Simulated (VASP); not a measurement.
CaH2O2 (Portlandite):

```
Ca O H
1.0
     3.58900    0.00000    0.00000
    -1.79450    3.10817    0.00000
     0.00000    0.00000    4.91100
Ca O H
1 2 2
Direct
  0.00000 0.00000 0.00000
  0.66667 0.33333 0.23410
  0.33333 0.66667 0.76590
  0.66667 0.33333 0.42850
  0.33333 0.66667 0.57150
```

Program: VASP 6.6.1. Alike in all runs: no spin polarisation; cell as given; k mesh 9 × 9 × 6. Hardware: 1 thread of Intel(R) Xeon(R) 6975P-C (Granite Rapids), on a shared host.

Question: Order these runs on this cell by their wall time, lowest first.
A. task band structure; level SCAN+rVV10; potentials or basis VASP PAW PBE potentials, release 64 (Ca_sv, O, H); cutoff (eV) 520; smearing tetrahedron; other keys ISMEAR = -5; SIGMA = 0.01; NBANDS = 13
B. task band structure; level BEEF-vdW; potentials or basis VASP PAW PBE potentials, release 64 (Ca_sv, O, H); cutoff (eV) 520; smearing fermi-dirac 0.1 eV
C. task single point; level PBEsol; potentials or basis VASP PAW PBE potentials, release 64 (Ca_sv_GW, O_GW, H_GW); cutoff (eV) 550; smearing gaussian 0.1 eV

Answer: C (48 s), B (100 s), A (230 s).
